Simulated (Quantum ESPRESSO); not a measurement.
A calculation with Quantum ESPRESSO 7.5 of NiPt (ASE script, structure from a P1 CIF):

run.py

```python
import numpy as np
from ase.calculators.espresso import Espresso, EspressoProfile
from ase.io import read

atoms = read('NiPt.cif')
atoms.set_initial_magnetic_moments([0.0, 1.0])

input_data = {
    'control': {'calculation': 'scf', 'prefix': 'pwscf', 'outdir': './tmp', 'tprnfor': True, 'tstress': True, 'disk_io': 'nowf'},
    'system': {'ecutwfc': 45.0, 'ecutrho': 360.0, 'nbnd': 28, 'occupations': 'smearing', 'smearing': 'fd', 'degauss': 0.00367493, 'nspin': 2},
    'electrons': {'conv_thr': 4e-10, 'electron_maxstep': 120, 'mixing_beta': 0.3},
}
pseudopotentials = {'Ni': 'ni_pbesol_v1.4.uspp.F.UPF', 'Pt': 'pt_pbesol_v1.4.uspp.F.UPF'}
profile = EspressoProfile(command='mpirun -n 2 pw.x -nk 2', pseudo_dir='pseudo')
dft = Espresso(profile=profile, input_data=input_data, pseudopotentials=pseudopotentials, kpts=(10, 10, 8), koffset=(0, 0, 0))
atoms.calc = dft

print(f'energy {atoms.get_potential_energy():.8f} eV')
print('forces (eV/A)')
print(np.round(atoms.get_forces(), 6))
print('stress (eV/A^3, Voigt)')
print(np.round(atoms.get_stress(), 8))
print(f'Fermi level {dft.get_fermi_level():.4f} eV')
```

The input NiPt.cif:

```cif
data_NiPt
_cell_length_a 2.70993979
_cell_length_b 2.70993979
_cell_length_c 3.57832000
_cell_angle_alpha 90.00000000
_cell_angle_beta 90.00000000
_cell_angle_gamma 90.00000000
_space_group_name_H-M_alt 'P1'
_space_group_name_Hall 'P 1'
_space_group_IT_number 1
loop_
_space_group_symop_operation_xyz
'x,y,z'
loop_
_atom_site_label
_atom_site_type_symbol
_atom_site_symmetry_multiplicity
_atom_site_Wyckoff_symbol
_atom_site_fract_x
_atom_site_fract_y
_atom_site_fract_z
_atom_site_occupancy
Pt1 Pt 1 a 0.0000000000 0.0000000000 0.0000000000 1
Ni1 Ni 1 a 0.5000000000 0.5000000000 0.5000000000 1
```

Potentials or basis: GBRV 1.5 PBEsol.

Launch:

```bash
$ OMP_NUM_THREADS=1 python run.py
```

The cell comes from a database or a generator and needn't be the stable form of this composition.

Q: Write the same calculation in another form: native input, structure typed inline.

A: As run:

The input pw.in:

```
&CONTROL
  calculation = 'scf'
  prefix = 'pwscf'
  outdir = './tmp'
  pseudo_dir = './pseudo'
  tprnfor = .true.
  tstress = .true.
  disk_io = 'low'
/
&SYSTEM
  ibrav = 0
  celldm(1) = 8
  nat = 2
  ntyp = 2
  ecutwfc = 45
  ecutrho = 360
  nbnd = 28
  occupations = 'smearing'
  smearing = 'fd'
  degauss = 0.00367493
  nspin = 2
  starting_magnetization(1) = 0
  starting_magnetization(2) = 0.0556
/
&ELECTRONS
  conv_thr = 4d-10
  electron_maxstep = 120
  mixing_beta = 0.3
/
ATOMIC_SPECIES
Pt   195.0840 pt_pbesol_v1.4.uspp.F.UPF
Ni    58.6934 ni_pbesol_v1.4.uspp.F.UPF
CELL_PARAMETERS alat
  0.6401305031342   0.0000000000000   0.0000000000000
  0.0000000000000   0.6401305031342   0.0000000000000
  0.0000000000000   0.0000000000000   0.8452555982839
ATOMIC_POSITIONS crystal
Pt     0.0000000000    0.0000000000    0.0000000000
Ni     0.5000000000    0.5000000000    0.5000000000
K_POINTS automatic
10 10 8 0 0 0
```

The input pp_density.in:

```
&INPUTPP
  prefix = 'pwscf'
  outdir = './tmp'
  filplot = 'density.dat'
  plot_num = 0
/
&PLOT
  nfile = 1
  filepp(1) = 'density.dat'
  iflag = 3
  output_format = 6
  fileout = 'density.cube'
/
```

Contents of pp_potential.in:

```
&INPUTPP
  prefix = 'pwscf'
  outdir = './tmp'
  filplot = 'potential.dat'
  plot_num = 11
/
&PLOT
  nfile = 1
  filepp(1) = 'potential.dat'
  iflag = 3
  output_format = 6
  fileout = 'potential.cube'
/
```

pp_spin.in

```
&INPUTPP
  prefix = 'pwscf'
  outdir = './tmp'
  filplot = 'spin.dat'
  plot_num = 6
/
&PLOT
  nfile = 1
  filepp(1) = 'spin.dat'
  iflag = 3
  output_format = 6
  fileout = 'spin.cube'
/
```

Potentials or basis: GBRV 1.5 PBEsol.

Run with:

```bash
$ OMP_NUM_THREADS=1 mpirun -n 2 pw.x -nk 2 -in pw.in > pw.out
$ OMP_NUM_THREADS=1 mpirun -n 1 pp.x -in pp_density.in > pp_density.out
$ OMP_NUM_THREADS=1 mpirun -n 1 pp.x -in pp_potential.in > pp_potential.out
$ OMP_NUM_THREADS=1 mpirun -n 1 pp.x -in pp_spin.in > pp_spin.out
```

Both were run:

|  | ASE script, structure from a P1 CIF | native input, structure typed inline |
| --- | --- | --- |
| Pressure | -5.9 GPa | -5.9 GPa |
| Band gap on the k mesh | none (metal or under the smearing width) | none (metal or under the smearing width) |
| Net moment | 1.13 μB per cell | 1.13 μB per cell |
| Absolute moment | 1.22 μB per cell | 1.22 μB per cell |
| Site moments | Pt +0.37; Ni +0.80 μB | Pt +0.37; Ni +0.80 μB |
| Valence electrons inside the program's atomic spheres | Pt 13.58; Ni 16.93 | Pt 13.58; Ni 16.93 |

Keys that steer only the numerical path or the files written may differ.

Run times: of two timed runs behind this (PBEsol single point; inputs of 2 atoms), the shorter took 62 s of wall time and the longer 64 s, on 2 MPI ranks of Arm Neoverse V2. The hosts were shared with other jobs.
